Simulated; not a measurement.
**Which way does GaS + GeSe ⇌ GaSe + GeS run?**

Plane-wave DFT with scalar-relativistic PAW potentials, cutoff 420 eV, Γ-centred meshes chosen by cell and gap, Gaussian smearing with energies taken to zero width. Every cell was relaxed (cell and atoms) in a run of its own, within the symmetry of its start. Functional: PBEsol.

Total energies hold large constants for each element; a whole number of eV per atom of each element is taken off below, which cancels in a balanced reaction.

```csv
compound,lowest structure computed,structures tried,V (Å³/atom),gap on mesh (eV),"E (eV per formula unit, common shift removed)"
GaS,P6_3/mmc,2,22.07,1.73,-1.4148
GeSe,R3m,4,21.85,0.39,-1.1954
GaSe,P6_3/mmc,3,24.88,1.06,-1.5225
GeS,Pnma,2,19.57,0.92,-1.0055
```

Question: Work out the reaction energy at 0 K.

Answer: ΔE = E(GaSe) + E(GeS) − E(GaS) − E(GeSe) = 0.082 eV, or 7.9 kJ per mole of reaction (20.6 meV/atom). The left side is lower: Ga takes S and Ge takes Se. All four are computed as solids; where they are solids at ordinary conditions entropy changes little. A lower structure that wasn't tried would shift the value, and mixed crystals may lie lower than either side. This functional puts GeSe lowest in R3m, which isn't its usual phase at room temperature.

Each cell of GaS, GaSe holds layers, and where no dispersion correction was added their binding is poorly described.

Cost: 4 timed runs behind this (PBEsol cell relaxation; inputs of 2 to 8 atoms) needed 39 s to 2.4 min of wall time each, on 1 to 2 threads of various AMD EPYC, Arm Neoverse and Intel Xeon processors. Launch command of the longest: `dft run input.yaml --threads 1 --pin off --max-ram 2560MiB --backend cpu --events-out ev --progress --plain --runs-dir out`. The hosts were shared, so the times are rough. The program was a development build.
